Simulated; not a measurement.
## Deforming Zr3Ag

```
Zr Ag
1.0
     4.56600    0.00000    0.00000
     0.00000    4.56600    0.00000
     0.00000    0.00000    3.98600
Zr Ag
3 1
Cartesian
  2.2830 2.2830 0.0000
  0.0000 2.2830 1.9930
  2.2830 0.0000 1.9930
  0.0000 0.0000 0.0000
```

Atom numbers follow the list: Zr1, Zr2, Zr3, Ag4.

Conventional cell: a = 4.566 Å, b = 4.566 Å, c = 3.986 Å, α = 90.00°, β = 90.00°, γ = 90.00°. Zr (atom 1) has 8 Zr at 3.03 Å and 4 Ag at 3.23 Å as nearest neighbours. Zr (atom 2) has 8 Zr at 3.03 to 3.23 Å and 4 Ag at 3.03 Å as nearest neighbours. Around Ag (atom 4) lie 12 Zr at 3.03 to 3.23 Å.

The geometry is COD entry 1509571, unchecked; take it as a test cell.

Spin polarisation is left out, and whether a magnetic state lies lower isn't shown here.

The calculation used DFT, LDA, all-electron PAW with datasets made for the crystal, scalar-relativistic.

Settings: a Γ-centred 7×7×8 k mesh, Fermi–Dirac smearing of 0.05 eV, cutoff 240 eV (chosen by the program for this cell), no spin polarisation.

The unchanged cell is at -4.96 GPa.

In a metal, stresses and small energies carry noise from the k mesh.

x, y and z are the Cartesian axes of the cell as listed; fractional coordinates follow a strain, and an engineering shear is twice the off-diagonal strain component.

Question: With this change (equal xy, yz and zx engineering shear strains of -2 %), what becomes of the energy and stress?

Answer: Energy change +2 meV/atom; stress change (xx, yy, zz, yz, xz, xy) 0.13, 0.13, 0.05, 0.58, 0.58, 0.45 GPa, compression positive.

With equal xy, yz and zx engineering shear strains of -1 %: energy change under 1 meV/atom; stress change (xx, yy, zz, yz, xz, xy) 0.03, 0.03, 0.02, 0.29, 0.29, 0.23 GPa, compression positive.

Question: With this change (equal xy, yz and zx engineering shear strains of +1 %), what becomes of the energy and stress?

Answer: Energy change under 1 meV/atom; stress change (xx, yy, zz, yz, xz, xy) 0.03, 0.03, 0.02, -0.31, -0.31, -0.24 GPa, compression positive.

With equal xy, yz and zx engineering shear strains of +2 %: energy change +2 meV/atom; stress change (xx, yy, zz, yz, xz, xy) 0.12, 0.12, 0.08, -0.63, -0.63, -0.50 GPa, compression positive.

Cost: 5 timed runs behind this (inputs of 4 atoms) needed 53 to 59 s of wall time each (median 58 s), on one thread of Arm Neoverse V1 or Arm Neoverse V2. Launch command: `dft run input.yaml --threads 1 --pin off --max-ram 4096MiB --backend cpu --events-out ev --progress --plain --runs-dir out`. The hosts were shared, so the times are rough. The program was a development build.
